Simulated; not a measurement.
Settings and field gradients in Ba₃MgTa₂O₉

Cell: an entry of the Crystallography Open Database (COD), taken as it stands.

Space group P-3m1 (No. 164); a = 5.7738, c = 7.0938 Å, γ = 120.00°.

```
site  Wyckoff  site symmetry       x       y       z
 Ba1       2d            3m.  0.3333  0.6667  0.6650
 Ba3       1a           -3m.  0.0000  0.0000  0.0000
  Mg       1b           -3m.  0.0000  0.0000  0.5000
  Ta       2d            3m.  0.3333  0.6667  0.1776
  O7       3e          .2/m.  0.5000  0.0000  0.0000
 O10       6i            .m.  0.1708  0.3416  0.3251
```

One atom of each set is listed.

Reference run. Computed with an electronic-structure code: DFT, PBE, plane waves and PAW, scalar-relativistic, 420 eV cutoff, Γ-centred 5×5×4 k-points, Fermi–Dirac smearing 0.02 eV.

It gives V_zz (10²¹ V/m²) Ta 3.73 (η 0.00), O7 2.21 (η 0.05), Ba3 -1.29 (η 0.00), among others. Each of these runs changes the input as listed (caps on SCF iterations aside):

A. scf.algorithm: not typed → direct_min; total_charge: not typed → -1
B. kpoints.mp_grid.grid: [5, 5, 4] → [3, 3, 3]

Q: Which of these changes matter for the gradients?

A: 

| run | Ta V_zz (η) | O7 V_zz (η) | Ba3 V_zz (η) | largest change of a gradient tensor, all atoms | note |
| --- | --- | --- | --- | --- | --- |
| A | 0.86 (0.00) | 1.55 (0.05) | -0.70 (0.00) | 2.87 | converged; cell charge -1 on a uniform background; no gap left; odd number of electrons without spin polarisation |
| B | 3.76 (0.00) | 2.21 (0.06) | -1.24 (0.00) | 0.05 | converged; mesh coarser than the reference's |

Run A moves them most, on Ta (V_zz from 3.73 to 0.86).

In run A the shift comes from total_charge: the other keys steer the path to self-consistency or leave the density as it is.

On the reference run: Without spin–orbit coupling the gradients at and beside Ta can be off by some per cent, at some sites by more. With these PAW files V_zz is typically within 2 to 3 % of all-electron values, but misses above 10 % occur on Ta.

Run times: 3 timed runs behind this (inputs of 15 atoms) took 12 to 99 s of wall time each, on one thread of Arm Neoverse V2. Launch command: `dft run input.yaml --threads 1 --pin off --max-ram 2560MiB --backend cpu --events-out ev --progress --plain --runs-dir out`. The hosts were shared, so the times are rough. The program was a development build.
